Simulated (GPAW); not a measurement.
The system is Ni.

```xyz
1
Lattice="0.0000 1.7376 1.7376 1.7376 0.0000 1.7376 1.7376 1.7376 0.0000" Properties=species:S:1:pos:R:3 pbc="T T T"
Ni    0.0000    0.0000    0.0000
```

```yaml
Program: GPAW 26.7.0
Task: relaxation of cell and atoms
Functional: PBE
Dispersion: D4
Potentials_or_basis: GPAW PAW data sets (gpaw-data 1.2.1)
Cutoff: 600 eV
Basis: pw
k_mesh: 10 × 10 × 10
Occupations: fermi-dirac, width 0.05 eV
Spin: collinear spin, ferromagnetic start
Starting_moments: "[1.0] μB"
```

At the start: pressure 4.6 GPa; volume 10.49 Å³/atom.

Where does the relaxation end?

Over 3 steps the energy falls by 2.9 meV/atom and the volume is 10.70 Å³/atom (+2.0 %); space group Fm-3m (No. 225, to 0.05 Å); moment 0.73 μB per cell.

Step by step:
| step | energy change (eV) | largest force (eV/Å) | pressure (GPa) | volume (Å³) |
| --- | --- | --- | --- | --- |
| 1 | 0.0000 | 0.0000 | 4.61 | 10.49 |
| 2 | -0.0026 | 0.0000 | 1.51 | 10.63 |
| 3 | -0.0029 | 0.0000 | 0.04 | 10.70 |

Final structure:
```
CELL_PARAMETERS angstrom
0.00000 1.74884 1.74884
1.74884 0.00000 1.74884
1.74884 1.74884 0.00000
ATOMIC_POSITIONS crystal
Ni 0.00000 0.00000 0.00000
```

Caveat: each step starts from the last one's moments, so a moment once lost doesn't come back; the stock nickel data set gives pressures a few GPa off other programs; the real-space grid changes only in steps as the cell moves; pairwise dispersion overbinds metals, which lowers pressure and volume.

Cost: the PBE+D4 cell relaxation behind this took 36 s of wall time on one thread of Arm Neoverse V2. The host was shared with other jobs.
